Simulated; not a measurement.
Strain response of GaN

These are results of DFT PBE, scalar-relativistic, plane waves, PAW, not measurements. Settings: 420 eV cutoff, 12×12×6 k-mesh, Gaussian smearing of 0.02 eV, no spin polarisation.

Reference structure (relaxed):

```xyz
4
Lattice="3.2184 0.0000 0.0000 -1.6092 2.7872 0.0000 0.0000 0.0000 5.2432" Properties=species:S:1:pos:R:3 pbc="T T T"
Ga    1.6092    0.9291    2.6170
Ga    0.0000    1.8581    5.2386
N     1.6092    0.9291    4.5923
N     0.0000    1.8581    1.9707
```

Deformation: shear that moves c along a by the strain times its height over the a-b plane, the cell held and the atoms relaxed, all within the symmetry that the strain leaves. Energies are extrapolated to zero smearing. Gaps are Kohn–Sham gaps over the whole zone.

```
strain (%)  ΔE (meV/atom) a (Å) b (Å) c (Å) gap (eV)
      +0.0            0.0  3.218  3.218  5.243      1.71
      +2.0            1.3  3.218  3.218  5.244      1.67
      +4.0            5.2  3.218  3.218  5.247      1.60
      +6.0           11.7  3.218  3.218  5.253      1.53
      +8.0           20.8  3.218  3.218  5.260      1.45
     +12.0           46.1  3.218  3.218  5.281      1.28
```

Task: What stiffness (1/V) d²E/dε² at zero strain does a cubic fit over all points give?

Result: A cubic fit gives (1/V) d²E/dε² = 91 GPa at zero strain (the shear constant for this plane and direction).

Timing: 12 of the runs behind this (inputs of 4 atoms) needed 3 to 34 s of wall time each (median 13 s), on one thread of Intel Xeon 6975P-C (Granite Rapids). For example: PBE single point, 3 s; PBE relaxation (5 runs), 32 to 34 s each. The times give a sense of scale, and aren't a controlled comparison. The hosts were shared, and the program was a development build.
